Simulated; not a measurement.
Crystal: AlAs.

```
CELL_PARAMETERS angstrom
4.00239 0.00000 0.00000
-2.00120 3.46617 0.00000
0.00000 0.00000 6.57780
ATOMIC_POSITIONS crystal
As 0.66667 0.33333 0.87532
As 0.33333 0.66667 0.37532
Al 0.66667 0.33333 0.50068
Al 0.33333 0.66667 0.00068
```

Measurements of this composition are mostly on another form, of space group No. 216.

Program: an electronic-structure code. Alike in all runs: task band structure; potentials or basis all-electron LAPW, scalar-relativistic; no spin polarisation; cell as given; k mesh 8 × 8 × 4; smearing fermi-dirac 0.05 eV; basis error allowed 0.002 eV/atom.

Q: Order these runs on this cell by their pressure, lowest first.
A. level LDA; cutoff (eV) 235
B. level PBEsol; cutoff (eV) 234
C. level PBE; cutoff (eV) 234

A: A (-1.7 GPa), B (0.1 GPa), C (2.1 GPa).

Run times: 3 timed runs behind this (inputs of 4 atoms) took 38 s of wall time each, on 2 threads of Arm Neoverse V1. The hosts were shared, and the program was a development build.
